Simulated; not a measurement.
Vacancy hop by nudged elastic band: RhPb2

Input:

```yaml
crystal:
  lattice:
    - [-6.588182, 6.588182, 5.797718]
    - [6.588182, -6.588182, 5.797718]
    - [3.294091, 3.294091, -2.898859]
  atoms:
    - { symbol: Rh, position: [0.12540187, 0.12708297, -0.00260044] }
    - { symbol: Rh, position: [0.37325971, 0.37802157, 0.00397497] }
    - { symbol: Pb, position: [0.07889471, 0.16963115, 0.50209744] }
    - { symbol: Pb, position: [0.17427669, 0.42128554, 0.18701356] }
    - { symbol: Pb, position: [0.42176543, 0.33073337, 0.495134] }
    - { symbol: Rh, position: [0.12023715, 0.62217037, -0.00863607] }
    - { symbol: Rh, position: [0.37486958, 0.87840444, 0.00216652] }
    - { symbol: Pb, position: [0.3236977, 0.57599694, 0.8090108] }
    - { symbol: Pb, position: [0.07824432, 0.6702691, 0.49321511] }
    - { symbol: Pb, position: [0.17426024, 0.92189203, 0.18623798] }
    - { symbol: Pb, position: [0.42431383, 0.83038965, 0.50365246] }
    - { symbol: Rh, position: [0.62656886, 0.12547132, -0.00266274] }
    - { symbol: Rh, position: [0.87181462, 0.37157336, 0.00285302] }
    - { symbol: Pb, position: [0.82671053, 0.07820876, 0.80712751] }
    - { symbol: Pb, position: [0.58012507, 0.17278216, 0.50359993] }
    - { symbol: Pb, position: [0.67140302, 0.42019339, 0.18085913] }
    - { symbol: Pb, position: [0.9252801, 0.33297964, 0.50884413] }
    - { symbol: Rh, position: [0.63033986, 0.62581203, 0.00200539] }
    - { symbol: Rh, position: [0.87535163, 0.87496518, -0.00613603] }
    - { symbol: Pb, position: [0.82770905, 0.58084222, 0.80995247] }
    - { symbol: Pb, position: [0.57918161, 0.67163005, 0.49450785] }
    - { symbol: Pb, position: [0.6719709, 0.92137742, 0.17941499] }
    - { symbol: Pb, position: [0.92237451, 0.82908459, 0.49566577] }
kpoints:
  mp_grid: { grid: [2, 2, 3] }
magnetization:
  spin_polarized: false
scf:
  occupations: { method: fermi_dirac, width: 0.1 }
hamiltonian:
  pseudopotentials: { kind: paw }
  xc: pbe
basis:
  ecutwfc: 420
neb:
  images: 5
  relax_end_points: true
  climbing: true
  f_tol: 0.1
  max_iterations: 40
  order_check: false
  final_atoms:
    - { symbol: Rh, position: [0.12540187, 0.12708297, -0.00260044] }
    - { symbol: Rh, position: [0.37325971, 0.37802157, 0.00397497] }
    - { symbol: Pb, position: [0.07889471, 0.16963115, 0.50209744] }
    - { symbol: Pb, position: [0.17427669, 0.42128554, 0.18701356] }
    - { symbol: Pb, position: [0.42176543, 0.33073337, 0.495134] }
    - { symbol: Rh, position: [0.12023715, 0.62217037, -0.00863607] }
    - { symbol: Rh, position: [0.37486958, 0.87840444, 0.00216652] }
    - { symbol: Pb, position: [0.3236977, 0.57599694, 0.8090108] }
    - { symbol: Pb, position: [0.07824432, 0.6702691, 0.49321511] }
    - { symbol: Pb, position: [0.17426024, 0.92189203, 0.18623798] }
    - { symbol: Pb, position: [0.42431383, 0.83038965, 0.50365246] }
    - { symbol: Rh, position: [0.62656886, 0.12547132, -0.00266274] }
    - { symbol: Rh, position: [0.87181462, 0.37157336, 0.00285302] }
    - { symbol: Pb, position: [0.82671053, 0.07820876, 0.80712751] }
    - { symbol: Pb, position: [0.32765324, 0.08052274, -0.17653785] }
    - { symbol: Pb, position: [0.67140302, 0.42019339, 0.18085913] }
    - { symbol: Pb, position: [0.9252801, 0.33297964, 0.50884413] }
    - { symbol: Rh, position: [0.63033986, 0.62581203, 0.00200539] }
    - { symbol: Rh, position: [0.87535163, 0.87496518, -0.00613603] }
    - { symbol: Pb, position: [0.82770905, 0.58084222, 0.80995247] }
    - { symbol: Pb, position: [0.57918161, 0.67163005, 0.49450785] }
    - { symbol: Pb, position: [0.6719709, 0.92137742, 0.17941499] }
    - { symbol: Pb, position: [0.92237451, 0.82908459, 0.49566577] }
```

Run with:

```bash
dft run input.yaml --threads 4 --pin off --max-ram 8192MiB --backend cpu --events-out ev --progress --plain --runs-dir out
```

Origin of the cell: a database entry, scaled a little.

The cell is 2×2×1 cells of RhPb2 with one Pb taken out; atom 15 (Pb) hops into the empty site, 3.50 Å away before the end points are relaxed. All atoms were shaken by about 0.02 Å first.

Output (shortened):

```
SCF iter   1: F=—  HF=-229818.249741 eV  Δρ=4.16e-3  dr2=1.80e-1  defer=97
SCF iter   2: F=—  HF=-229818.248653 eV  Δρ=1.83e-3  dr2=2.33e-2  defer=105
SCF iter   3: F=—  HF=-229818.245417 eV  Δρ=6.74e-4  dr2=4.05e-3  defer=105
SCF iter   4: F=—  HF=-229818.244726 eV  Δρ=1.55e-4  dr2=2.02e-4  defer=105
SCF iter   5: F=—  HF=-229818.244718 eV  Δρ=3.28e-5  dr2=8.15e-6  defer=105
SCF iter   6: F=—  HF=-229818.245586 eV  Δρ=1.15e-5  dr2=9.43e-7  defer=105
SCF iter   7: F=-229818.245586 eV  HF=-229818.245586 eV  Δρ=3.84e-6  dr2=9.35e-8
NEB iter   1: max|band force component| = 5.658e0 eV/Å  barrier→ = 3.3647 eV  barrier← = 3.5039 eV  Δτ_max = 0.2000 Å  (57 SCF iters)
NEB iter   2: max|band force component| = 1.225e0 eV/Å  barrier→ = 1.6223 eV  barrier← = 1.7615 eV  Δτ_max = 0.1060 Å  (41 SCF iters)
NEB iter   3: max|band force component| = 6.090e-1 eV/Å  barrier→ = 1.3150 eV  barrier← = 1.4543 eV  Δτ_max = 0.0792 Å  (37 SCF iters)
NEB iter   4: max|band force component| = 1.949e-1 eV/Å  barrier→ = 1.2484 eV  barrier← = 1.3876 eV  CI = image 3  Δτ_max = 0.0620 Å  (35 SCF iters)
NEB iter   5: max|band force component| = 1.133e-1 eV/Å  barrier→ = 1.2289 eV  barrier← = 1.3681 eV  CI = image 3  Δτ_max = 0.0564 Å  (36 SCF iters)
NEB iter   6: max|band force component| = 8.573e-2 eV/Å  barrier→ = 1.2207 eV  barrier← = 1.3599 eV  CI = image 3  Δτ_max = 0.0352 Å  (34 SCF iters)
NEB iter   7: max|band force component| = 1.048e-1 eV/Å  barrier→ = 1.2189 eV  barrier← = 1.3581 eV  CI = image 3  Δτ_max = 0.0284 Å  (7 SCF iters)
NEB iter   8: max|band force component| = 6.631e-2 eV/Å  barrier→ = 1.2176 eV  barrier← = 1.3569 eV  CI = image 3  Δτ_max = 0.0000 Å  (30 SCF iters)
--- NEB band (7 images, 8 band iterations, 277 SCF iterations, 61 more in tests of the images' electronic states and relaxations of end points) ---
  forward barrier  = 1.217646 eV
  backward barrier = 1.356858 eV
  lagrangian_above_aufbau_ev (what the smearing adds, to first order; not taken off the barriers): saddle image -0.223327 eV, end points -0.209675 and -0.227351 eV
  climbing image's point = of an order that was not read
  energies are F+E_penalty+E_count in eV, relative to image 0
  image     s (Å)  Δ vs image 0  max|band force component| (eV/Å)
      0    0.0000      0.000000                                 —
      1    0.6299      0.326837                          1.350e-2
      2    1.2598      0.924878                          2.538e-2
  *   3    1.8898      1.217646                          3.512e-2
      4    2.5632      0.830874                          6.631e-2
      5    3.2365      0.139243                          3.702e-2
      6    3.9101     -0.139211                                 —
```

The converged band:

```json
{"image": "0", "path over all atoms (Å)": "0.00", "ΔF (eV)": "0.000", "Pb x": "-1.12", "y": "4.34", "z (Å)": "2.89"}
{"image": "1", "path over all atoms (Å)": "0.63", "ΔF (eV)": "0.327", "Pb x": "-1.24", "y": "3.91", "z (Å)": "2.89"}
{"image": "2", "path over all atoms (Å)": "1.26", "ΔF (eV)": "0.925", "Pb x": "-1.37", "y": "3.36", "z (Å)": "2.85"}
{"image": "3", "path over all atoms (Å)": "1.89", "ΔF (eV)": "1.218", "Pb x": "-1.52", "y": "2.78", "z (Å)": "2.81"}
{"image": "4", "path over all atoms (Å)": "2.56", "ΔF (eV)": "0.831", "Pb x": "-1.71", "y": "2.14", "z (Å)": "2.79"}
{"image": "5", "path over all atoms (Å)": "3.24", "ΔF (eV)": "0.139", "Pb x": "-1.97", "y": "1.57", "z (Å)": "2.82"}
{"image": "6", "path over all atoms (Å)": "3.91", "ΔF (eV)": "-0.139", "Pb x": "-2.21", "y": "1.16", "z (Å)": "2.93"}
```

Highest image (3), forces in eV/Å:

```xyz
23
Lattice="-6.588 6.588 5.798 6.588 -6.588 5.798 3.294 3.294 -2.899" Properties=species:S:1:pos:R:3:forces:R:3 pbc="T T T" image=3
Rh    0.002    0.033    1.410    0.015   -0.003    0.005
Rh    0.070    0.064    4.328   -0.012   -0.013   -0.007
Pb    2.237    1.150   -0.040    0.000    0.000    0.003
Pb    2.263   -1.055    2.911   -0.006    0.005    0.000
Pb    1.274    2.158    2.863    0.007    0.005    0.002
Rh    3.320   -3.311    4.385   -0.004   -0.001   -0.015
Rh    2.893   -3.276    7.249    0.019    0.004   -0.017
Pb    4.351    1.157    2.805    0.005    0.006    0.015
Pb    5.514   -2.195    2.927    0.003   -0.014   -0.009
Pb    5.692   -4.326    5.621   -0.008    0.008   -0.003
Pb    4.480   -1.311    6.063   -0.026    0.000    0.035
Rh   -3.480    3.328    4.504    0.000   -0.004   -0.001
Rh   -3.242    3.394    7.325    0.008   -0.007   -0.004
Pb   -2.244    7.677    2.988   -0.005   -0.005   -0.003
Pb   -1.522    2.777    2.809   -0.003    0.002    0.012
Pb   -1.361    2.044    5.818    0.012    0.003    0.010
Pb   -2.136    5.467    5.669   -0.002    0.006   -0.005
Rh    0.014    0.072    7.297   -0.015    0.006   -0.006
Rh   -0.014   -0.060   10.113    0.003   -0.001    0.004
Pb    0.941    4.248    5.798   -0.008    0.000   -0.009
Pb    2.279    1.009    5.833    0.010    0.000    0.003
Pb    2.214   -1.085    8.753    0.003    0.005   -0.012
Pb    1.072    2.273    8.715    0.004   -0.003    0.000
```

Barrier of this path: 1.22 eV forwards, 1.36 eV backwards, after 8 band iterations.

Caveats: no moments, though an odd count or open d shells may carry them; no spin-orbit coupling, though heavy elements are present; the k mesh is coarse if the cell is a metal; a small cell with a neutral vacancy and no spin, whose shape can make like sites unlike; the cell is held at a rescaled volume, and strain moves barriers; the hop was drawn among near neighbours and need not be the easiest path; few images and a loose tolerance, and neither the top nor the ends were tested for their order.

The run took 29 min on 4 threads of Arm Neoverse V1 (shared host), peak memory 5 GiB, from the program's own first density.
